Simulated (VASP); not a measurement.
# PrTe (Fm-3m) in VASP: settings compared

The runs below take PrTe through single point, band structure, with PBEsol+U, BEEF-vdW.

Everything below comes from runs of VASP 6.6.1. Logs are shortened: lines on timing, memory, paths and dates and some standing lists are left out, and cuts for length are marked.

### 1 The crystal as given

The structure is cubic, space group Fm-3m (No. 225). Conventional cell: a = 6.317 Å, b = 6.317 Å, c = 6.317 Å, α = 90.00°, β = 90.00°, γ = 90.00°. Pr (site symmetry m-3m) is surrounded by 6 Te at 3.16 Å. Te (site symmetry m-3m) has 6 Pr at 3.16 Å as nearest neighbours.

### 2 Single point, PBEsol+U, collinear spin, ferromagnetic start, spin-orbit coupling

INCAR reads:

```
SYSTEM = PrTe
ALGO = Fast
EDIFF = 1E-6
ENCUT = 600
GGA = PS
GGA_COMPAT = .False.
ISIF = 2
ISMEAR = -5
LASPH = .True.
LCHARG = .False.
LDAU = .True.
LDAUJ = 0 0
LDAUL = 3 -1
LDAUPRINT = 1
LDAUTYPE = 2
LDAUU = 7 0
LMAXMIX = 6
LORBIT = 11
LORBMOM = .True.
LREAL = .False.
LSORBIT = .True.
LWAVE = .False.
MAGMOM = 1.414 1.414 0 0 0 0
NELM = 100
PREC = Accurate
SIGMA = 0.05
```

KPOINTS reads:

```
k-points
0
Gamma
  5 5 5
  0 0 0
```

POSCAR reads:

```
PrTe
4.4669
    0.000000000000      0.707112315028      0.707112315028
    0.707112315028      0.000000000000      0.707112315028
    0.707112315028      0.707112315028      0.000000000000
Pr Te
1 1
Direct
    0.0000000000      0.0000000000      0.0000000000
    0.5000000000      0.5000000000      0.5000000000
```

Potentials or basis: VASP PAW PBE potentials, release 64 (Pr_3, Te), 4f in core.

Launch:

```sh
cat potpaw_PBE.64/Pr_3/POTCAR potpaw_PBE.64/Te/POTCAR > POTCAR
mpirun -np 1 vasp_ncl > vasp.out
```

OUTCAR:

```text
SYSTEM = PrTe
   EDIFF = 1E-6
   ENCUT = 600
   GGA = PS
   ISIF = 2
   ISMEAR = -5
   LASPH = .True.
   LORBIT = 11
   LREAL = .False.
   LSORBIT = .True.
   NELM = 100
   PREC = Accurate

 ion  position               nearest neighbor table
   1  0.000  0.000  0.000-   2 3.16   2 3.16   2 3.16   2 3.16   2 3.16   2 3.16
   2  0.500  0.500  0.500-   1 3.16   1 3.16   1 3.16   1 3.16   1 3.16   1 3.16

  LATTYP: Found a face centered cubic cell.
 ALAT       =     6.3172000000

  Lattice vectors:

 A1 = (   0.0000000000,   3.1586000000,   3.1586000000)
 A2 = (   3.1586000000,   0.0000000000,   3.1586000000)
 A3 = (   3.1586000000,   3.1586000000,   0.0000000000)

Analysis of symmetry for initial positions (statically):
=====================================================================
 Subroutine PRICEL returns:
 Original cell was already a primitive cell.

 Routine SETGRP: Setting up the symmetry group for a
 face centered cubic supercell.

 Subroutine GETGRP returns: Found 48 space group operations
 (whereof 48 operations were pure point group operations)
 out of a pool of 48 trial point group operations.

The static configuration has the point symmetry O_h .

Analysis of symmetry for dynamics (positions and initial velocities):
=====================================================================
 Subroutine PRICEL returns:
 Original cell was already a primitive cell.

 Routine SETGRP: Setting up the symmetry group for a
 face centered cubic supercell.

 Subroutine GETGRP returns: Found 48 space group operations
 (whereof 48 operations were pure point group operations)
 out of a pool of 48 trial point group operations.

The dynamic configuration has the point symmetry O_h .

Analysis of structural, dynamic, and magnetic symmetry:
=====================================================================
 Subroutine PRICEL returns:
 Original cell was already a primitive cell.

 Routine SETGRP: Setting up the symmetry group for a
 face centered cubic supercell.

 Subroutine GETGRP returns: Found  4 space group operations
 (whereof  4 operations were pure point group operations)
 out of a pool of 48 trial point group operations.

The overall configuration has the point symmetry C_2h.

 Subroutine INISYM returns: Found  4 space group operations
 (whereof  4 operations are pure point group operations),
 and found     1 'primitive' translations

----------------------------------------------------------------------------------------

                                     Primitive cell

  volume of cell :      63.0252

  direct lattice vectors                    reciprocal lattice vectors
     0.000000000  3.158600000  3.158600000    -0.158297980  0.158297980  0.158297980
     3.158600000  0.000000000  3.158600000     0.158297980 -0.158297980  0.158297980
     3.158600000  3.158600000  0.000000000     0.158297980  0.158297980 -0.158297980

  length of vectors
     4.466934958  4.466934958  4.466934958     0.274180144  0.274180144  0.274180144

  position of ions in fractional coordinates (direct lattice)
     0.000000000  0.000000000  0.000000000
     0.500000000  0.500000000  0.500000000

  ion indices of the primitive-cell ions
   primitive index   ion index
                 1           1
                 2           2

----------------------------------------------------------------------------------------

 KPOINTS: k-points

Automatic generation of k-mesh.
 Grid dimensions read from file:
 generate k-points for:    5    5    5

 Generating k-lattice:

  Cartesian coordinates                     Fractional coordinates (reciprocal lattice)
    -0.031659596  0.031659596  0.031659596     0.200000000  0.000000000  0.000000000
     0.031659596 -0.031659596  0.031659596     0.000000000  0.200000000  0.000000000
     0.031659596  0.031659596 -0.031659596     0.000000000  0.000000000  0.200000000

  Length of vectors
     0.054836029  0.054836029  0.054836029
[... 156 lines left out ...]
  o =  0.0000  v =  0.0000  0.0000  0.0000  0.0000  0.0000  0.0000  1.0000  0.0000  0.0000  0.0000  0.0000  0.0000  0.0000  0.0000      0.0000  0.0000  0.0000  0.0000  0.0000  0.0000  0.0000  0.0000  0.0000  0.0000  0.0000  0.0000  0.0000  0.0000
  o =  0.0000  v =  0.0000  0.0000  0.0000  0.0000  0.0000  0.0000  0.0000  1.0000  0.0000  0.0000  0.0000  0.0000  0.0000  0.0000      0.0000  0.0000  0.0000  0.0000  0.0000  0.0000  0.0000  0.0000  0.0000  0.0000  0.0000  0.0000  0.0000  0.0000
  o =  0.0000  v =  0.0000  0.0000  0.0000  0.0000  0.0000  0.0000  0.0000  0.0000  1.0000  0.0000  0.0000  0.0000  0.0000  0.0000      0.0000  0.0000  0.0000  0.0000  0.0000  0.0000  0.0000  0.0000  0.0000  0.0000  0.0000  0.0000  0.0000  0.0000
  o =  0.0000  v =  0.0000  0.0000  0.0000  0.0000  0.0000  0.0000  0.0000  0.0000  0.0000  1.0000  0.0000  0.0000  0.0000  0.0000      0.0000  0.0000  0.0000  0.0000  0.0000  0.0000  0.0000  0.0000  0.0000  0.0000  0.0000  0.0000  0.0000  0.0000
[... 42 lines left out ...]
  -------------------------------------------------------------------------------------
  Total       -0.0260135     -0.0260135     -0.0260686      0.0002541     -0.0000000     -0.0000001
  in kB       -0.6612957     -0.6612957     -0.6626949      0.0064602     -0.0000004     -0.0000016
  external PRESSURE =      -0.6617621 kB  Pullay stress =       0.0000000 kB

 VOLUME and BASIS-vectors are now :
 -----------------------------------------------------------------------------
  energy-cutoff  :      600.00
  volume of cell :       63.03
      direct lattice vectors                 reciprocal lattice vectors
     0.000000000  3.158600000  3.158600000    -0.158297980  0.158297980  0.158297980
     3.158600000  0.000000000  3.158600000     0.158297980 -0.158297980  0.158297980
     3.158600000  3.158600000  0.000000000     0.158297980  0.158297980 -0.158297980

 POSITION                                       TOTAL-FORCE (eV/Angst)
 -----------------------------------------------------------------------------------
      0.00000      0.00000      0.00000         0.000000      0.000000     -0.000000
      3.15860      3.15860      3.15860        -0.000000      0.000000      0.000000
 -----------------------------------------------------------------------------------
    total drift:                               -0.000000      0.000000      0.000000

  FREE ENERGIE OF THE ION-ELECTRON SYSTEM (eV)
  ---------------------------------------------------
  free  energy   TOTEN  =       -11.9984895012 eV

  energy  without entropy=      -11.9984895012  energy(sigma->0) =      -11.99848950

 orbital moment (x)

 # of ion     p       d       tot
 ----------------------------------------
  1         0.000   0.001   0.001
  2         0.000   0.000   0.000
 ----------------------------------------
            0.000   0.001   0.001

 orbital moment (y)

 # of ion     p       d       tot
 ----------------------------------------
  1         0.000   0.001   0.001
  2         0.000   0.000   0.000
 ----------------------------------------
            0.000   0.001   0.001

 orbital moment (z)

 # of ion     p       d       tot
 ----------------------------------------
  1         0.000  -0.000  -0.000
  2        -0.000  -0.000  -0.000
 ----------------------------------------
           -0.000  -0.000  -0.000

 Spin-Orbit-Coupling matrix elements

 Ion:    1  E_soc:     -0.4826964
 l=   1
     0.0000000    -0.0777733    -0.0777733
    -0.0777733     0.0000000    -0.0777733
    -0.0777733    -0.0777733     0.0000000
 l=   2
     0.0000000    -0.0006440     0.0000000    -0.0006440    -0.0020319
    -0.0006440     0.0000000    -0.0015241    -0.0006444    -0.0005080
     0.0000000    -0.0015241     0.0000000    -0.0015241     0.0000000
    -0.0006440    -0.0006444    -0.0015241     0.0000000    -0.0005080
    -0.0020319    -0.0005080     0.0000000    -0.0005080     0.0000000
 l=   3
     0.0000000     0.0000000     0.0000000     0.0000000     0.0000000     0.0000000     0.0000000
     0.0000000     0.0000000     0.0000000     0.0000000     0.0000000     0.0000000     0.0000000
     0.0000000     0.0000000     0.0000000     0.0000000     0.0000000     0.0000000     0.0000000
     0.0000000     0.0000000     0.0000000     0.0000000     0.0000000     0.0000000     0.0000000
     0.0000000     0.0000000     0.0000000     0.0000000     0.0000000     0.0000000     0.0000000
     0.0000000     0.0000000     0.0000000     0.0000000     0.0000000     0.0000000     0.0000000
     0.0000000     0.0000000     0.0000000     0.0000000     0.0000000     0.0000000     0.0000000

 Ion:    2  E_soc:     -0.1876641
 l=   1
     0.0000000    -0.0312159    -0.0312155
    -0.0312159     0.0000000    -0.0312159
    -0.0312155    -0.0312159     0.0000000
 l=   2
     0.0000000    -0.0000745     0.0000000    -0.0000745     0.0000129
    -0.0000745     0.0000000     0.0000097    -0.0000746     0.0000032
     0.0000000     0.0000097     0.0000000     0.0000097     0.0000000
    -0.0000745    -0.0000746     0.0000097     0.0000000     0.0000032
     0.0000129     0.0000032     0.0000000     0.0000032     0.0000000
 l=   3
     0.0000000     0.0000000     0.0000000     0.0000000     0.0000000     0.0000000     0.0000000
     0.0000000     0.0000000     0.0000000     0.0000000     0.0000000     0.0000000     0.0000000
     0.0000000     0.0000000     0.0000000     0.0000000     0.0000000     0.0000000     0.0000000
     0.0000000     0.0000000     0.0000000     0.0000000     0.0000000     0.0000000     0.0000000
     0.0000000     0.0000000     0.0000000     0.0000000     0.0000000     0.0000000     0.0000000
     0.0000000     0.0000000     0.0000000     0.0000000     0.0000000     0.0000000     0.0000000
     0.0000000     0.0000000     0.0000000     0.0000000     0.0000000     0.0000000     0.0000000

 total charge

# of ion       s       p       d       tot
------------------------------------------
    1        2.053   5.764   0.893   8.710
    2        1.341   2.123   0.040   3.504
--------------------------------------------------
tot          3.395   7.887   0.933  12.215

 magnetization (x)

# of ion       s       p       d       tot
------------------------------------------
    1        0.000   0.000  -0.002  -0.002
    2        0.000   0.000  -0.000  -0.000
--------------------------------------------------
tot          0.000   0.000  -0.002  -0.002

 magnetization (y)

# of ion       s       p       d       tot
------------------------------------------
    1        0.000   0.000  -0.002  -0.002
    2        0.000   0.000  -0.000  -0.000
--------------------------------------------------
tot          0.000   0.000  -0.002  -0.002

 magnetization (z)

# of ion       s       p       d       tot
------------------------------------------
    1        0.000   0.000   0.000   0.000
    2        0.000   0.000   0.000   0.000
--------------------------------------------------
tot          0.000   0.000   0.000   0.000
```

It took 5.9 min on 1 thread of Intel Xeon Platinum 8375C at 2.90GHz (Ice Lake), shared host; peak memory 0.44 GiB.

What came out:

| Property | Result |
| --- | --- |
| Free energy | -11.9985 eV |
| Pressure | -0.1 GPa |
| Net moment | 0.01 μB per cell |
| Valence electrons inside the program's atomic spheres | Pr 8.71; Te 3.50 |

Moments on the atoms (μB; x, y, z):
```
Pr  0.00 0.00 0.00
Te  0.00 0.00 0.00
```

Caveat: the magnetic or orbital state may not be the lowest; U is put on an f shell that these potentials keep in the core, so it has next to no effect; the PAW data sets were made with another functional, which shifts forces and pressure a little; the 4f electrons are frozen in the core as for a trivalent ion, so they carry no moment and show no levels.

### 3 Band structure, BEEF-vdW, collinear spin, antiferromagnetic start (volume scaled by 0.92)

POSCAR reads:

```
PrTe
1.0
    3.0720190665      3.0720190665      6.1440381330
    3.0720190665     -3.0720190665      0.0000000000
    3.0720190665      3.0720190665      0.0000000000
Pr Te
2 2
Direct
    0.0000000000      0.0000000000      0.0000000000
    0.5000000000      0.5000000000      0.0000000000
    0.5000000000      0.0000000000      0.5000000000
    0.0000000000      0.5000000000      0.5000000000
```

INCAR.step1 reads:

```
SYSTEM = PrTe
PREC     = Accurate       ! precision mode
ENCUT    = 520            ! plane-wave cutoff, eV
EDIFF    = 1E-6           ! SCF threshold, eV
ISMEAR   = 0              ! smearing method
SIGMA    = 0.01           ! smearing width, eV
LREAL    = .FALSE.        ! projectors in reciprocal space
LASPH    = .TRUE.         ! aspherical terms in the spheres
NELM     = 100            ! most SCF steps
ALGO     = Normal         ! electronic algorithm
ISIF     = 2              ! what is computed and relaxed
LWAVE    = .FALSE.        ! write WAVECAR
LCHARG   = .TRUE.         ! write CHGCAR
ISPIN    = 2              ! spin polarisation
MAGMOM   = 2 -2 0 0       ! initial moments
LORBIT   = 11             ! projections on sites
LMAXMIX  = 6              ! l up to which the mixer works
GGA      = BF             ! functional
LUSE_VDW = .TRUE.       
ZAB_VDW  = -1.8867      
NBANDS   = 29             ! bands
```

KPOINTS.step1 reads:

```
Automatic mesh
0
Monkhorst
  6 6 6
  0 0 0
```

INCAR.step2 reads:

```
SYSTEM = PrTe
PREC     = Accurate       ! precision mode
ENCUT    = 520            ! plane-wave cutoff, eV
EDIFF    = 1E-6           ! SCF threshold, eV
ISMEAR   = 0              ! smearing method
SIGMA    = 0.05           ! smearing width, eV
LREAL    = .FALSE.        ! projectors in reciprocal space
LASPH    = .TRUE.         ! aspherical terms in the spheres
NELM     = 100            ! most SCF steps
ALGO     = Normal         ! electronic algorithm
ISIF     = 2              ! what is computed and relaxed
LWAVE    = .FALSE.        ! write WAVECAR
LCHARG   = .FALSE.        ! write CHGCAR
ISPIN    = 2              ! spin polarisation
MAGMOM   = 2 -2 0 0       ! initial moments
LORBIT   = 11             ! projections on sites
LMAXMIX  = 6              ! l up to which the mixer works
GGA      = BF             ! functional
LUSE_VDW = .TRUE.       
ZAB_VDW  = -1.8867      
NBANDS   = 29             ! bands
ICHARG   = 11             ! starting density
```

KPOINTS.step2 reads:

```
path GXMGZRAZ,XR,MA
10
line-mode
reciprocal
 0.0000000000  0.0000000000  0.0000000000  G
 0.0000000000  0.5000000000  0.0000000000  X

 0.0000000000  0.5000000000  0.0000000000  X
-0.5000000000  0.5000000000 -0.5000000000  M

-0.5000000000  0.5000000000 -0.5000000000  M
 0.0000000000  0.0000000000  0.0000000000  G

 0.0000000000  0.0000000000  0.0000000000  G
 0.5000000000  0.0000000000  0.0000000000  Z

 0.5000000000  0.0000000000  0.0000000000  Z
 0.5000000000  0.5000000000  0.0000000000  R

 0.5000000000  0.5000000000  0.0000000000  R
 0.0000000000  0.5000000000 -0.5000000000  A

 0.0000000000  0.5000000000 -0.5000000000  A
 0.5000000000  0.0000000000  0.0000000000  Z

 0.0000000000  0.5000000000  0.0000000000  X
 0.5000000000  0.5000000000  0.0000000000  R

-0.5000000000  0.5000000000 -0.5000000000  M
 0.0000000000  0.5000000000 -0.5000000000  A
```

Potentials or basis: VASP PAW PBE potentials, release 64 (Pr_3, Te), 4f in core.

Launch:

```sh
cat potpaw_PBE.64/Pr_3/POTCAR potpaw_PBE.64/Te/POTCAR > POTCAR
cp INCAR.step1 INCAR
cp KPOINTS.step1 KPOINTS
mpirun -np 1 vasp_std > vasp.out
cp INCAR.step2 INCAR
cp KPOINTS.step2 KPOINTS
mpirun -np 1 vasp_std > vasp.out
```

It took 10 min on 1 thread of Intel Xeon Platinum 8375C at 2.90GHz (Ice Lake), shared host; peak memory 0.87 GiB.

Results (log left out):

```yaml
Band_gap_along_the_path: none (metal or under the smearing width)
Net_moment: 0.00 μB per cell
```

Levels at the corners of the path, in eV from the Fermi level:
Spin up:
```tsv
point	band 14	band 15	band 16	band 17	band 18	band 19	band 20	band 21
Γ	-2.02	-1.97	-1.97	-1.97	-0.28	-0.28	-0.28	0.46
X	-4.07	-3.64	-3.64	1.11	1.11	1.60	1.60	1.97
X	-4.07	-3.64	-3.64	1.11	1.11	1.60	1.60	1.97
M	-2.69	-2.69	-2.69	-2.02	-2.02	1.54	1.54	3.09
M	-2.69	-2.69	-2.69	-2.02	-2.02	1.54	1.54	3.09
Γ	-2.02	-1.97	-1.97	-1.97	-0.28	-0.28	-0.28	0.46
Γ	-2.02	-1.97	-1.97	-1.97	-0.28	-0.28	-0.28	0.46
Z	-2.68	-2.68	-2.68	-1.32	-1.32	0.94	0.94	2.06
Z	-2.68	-2.68	-2.68	-1.32	-1.32	0.94	0.94	2.06
R	-4.23	-4.23	-4.23	2.10	2.10	2.10	2.10	2.25
R	-4.23	-4.23	-4.23	2.10	2.10	2.10	2.10	2.25
A	-3.85	-3.85	-3.85	0.92	0.92	0.92	0.92	2.47
A	-3.85	-3.85	-3.85	0.92	0.92	0.92	0.92	2.47
Z	-2.68	-2.68	-2.68	-1.32	-1.32	0.94	0.94	2.06
X	-4.07	-3.64	-3.64	1.11	1.11	1.60	1.60	1.97
R	-4.23	-4.23	-4.23	2.10	2.10	2.10	2.10	2.25
M	-2.69	-2.69	-2.69	-2.02	-2.02	1.54	1.54	3.09
A	-3.85	-3.85	-3.85	0.92	0.92	0.92	0.92	2.47
```
Spin down:
```csv
point,band 15,band 16,band 17,band 18,band 19,band 20
Γ,-1.97,-1.97,-1.97,-0.28,-0.28,-0.28
X,-3.64,-3.64,1.11,1.11,1.60,1.60
X,-3.64,-3.64,1.11,1.11,1.60,1.60
M,-2.69,-2.69,-2.02,-2.02,1.54,1.54
M,-2.69,-2.69,-2.02,-2.02,1.54,1.54
Γ,-1.97,-1.97,-1.97,-0.28,-0.28,-0.28
Γ,-1.97,-1.97,-1.97,-0.28,-0.28,-0.28
Z,-2.68,-2.68,-1.32,-1.32,0.94,0.94
Z,-2.68,-2.68,-1.32,-1.32,0.94,0.94
R,-4.23,-4.23,2.10,2.10,2.10,2.10
R,-4.23,-4.23,2.10,2.10,2.10,2.10
A,-3.85,-3.85,0.92,0.92,0.92,0.92
A,-3.85,-3.85,0.92,0.92,0.92,0.92
Z,-2.68,-2.68,-1.32,-1.32,0.94,0.94
X,-3.64,-3.64,1.11,1.11,1.60,1.60
R,-4.23,-4.23,2.10,2.10,2.10,2.10
M,-2.69,-2.69,-2.02,-2.02,1.54,1.54
A,-3.85,-3.85,0.92,0.92,0.92,0.92
```

Caveat: the log is that of the step along the path at fixed density, whose energy, stress, charges and moments have no meaning; the magnetic or orbital state may not be the lowest; the PAW data sets were made with another functional, which shifts forces and pressure a little; spin-orbit coupling is left out, which moves the levels of the heavy elements; the 4f electrons are frozen in the core as for a trivalent ion, so they carry no moment and show no levels.

### 4 The reference run

An earlier run on the cell as given: functional PBE; potentials or basis VASP PAW PBE potentials, release 64 (Pr, Te); cutoff 520 eV; k mesh 7 × 7 × 7; occupations fermi-dirac, width 0.05 eV; collinear spin, ferromagnetic start; starting moments [2.0, 0.0] μB.

* Pressure: 3.3 GPa
* Band gap on the k mesh: none (metal or under the smearing width)
* Net moment: 2.55 μB per cell
* Site moments: Pr +2.22; Te -0.04 μB
* Valence electrons inside the program's atomic spheres: Pr 10.08; Te 3.52

### 5 The runs side by side

| task | level | potentials or basis | spin | U | cell | k mesh | cutoff (eV) | smearing | supercell matrix | monkhorst-Pack mesh | other keys | pressure (GPa) | moment (μB) |
| --- | --- | --- | --- | --- | --- | --- | --- | --- | --- | --- | --- | --- | --- |
| single point | PBEsol+U | VASP PAW PBE potentials, release 64 (Pr_3, Te), 4f in core | collinear, ferromagnetic start, SOC | Pr f U = 7 eV | as given | 5 × 5 × 5 | 600 | tetrahedron | - | - | - | -0.1 | 0.01 |
| band structure | BEEF-vdW | VASP PAW PBE potentials, release 64 (Pr_3, Te), 4f in core | collinear, antiferromagnetic start | - | volume scaled by 0.92 | 6 × 6 × 6 | 520 | gaussian 0.01 eV | [1, 1, 0, -1, 1, 0, 0, 0, 1] | yes | k = 6 × 6 × 6; shifted = yes | - | 0.00 |
| single point | PBE | VASP PAW PBE potentials, release 64 (Pr, Te) | collinear, ferromagnetic start | - | as given | 7 × 7 × 7 | 520 | fermi-dirac 0.05 eV | - | - | - | 3.3 | 2.55 |

Caveats: the magnetic or orbital state may not be the lowest; the PAW data sets were made with another functional, which shifts forces and pressure a little (some runs); the 4f electrons are frozen in the core as for a trivalent ion, so they carry no moment and show no levels (some runs); spin-orbit coupling is left out, which moves the levels of the heavy elements (some runs); U is put on an f shell that these potentials keep in the core, so it has next to no effect (some runs); without U or exact exchange the f levels are misplaced, which can shift volumes (some runs).

Absolute energies hang on the potentials; compare differences alone.
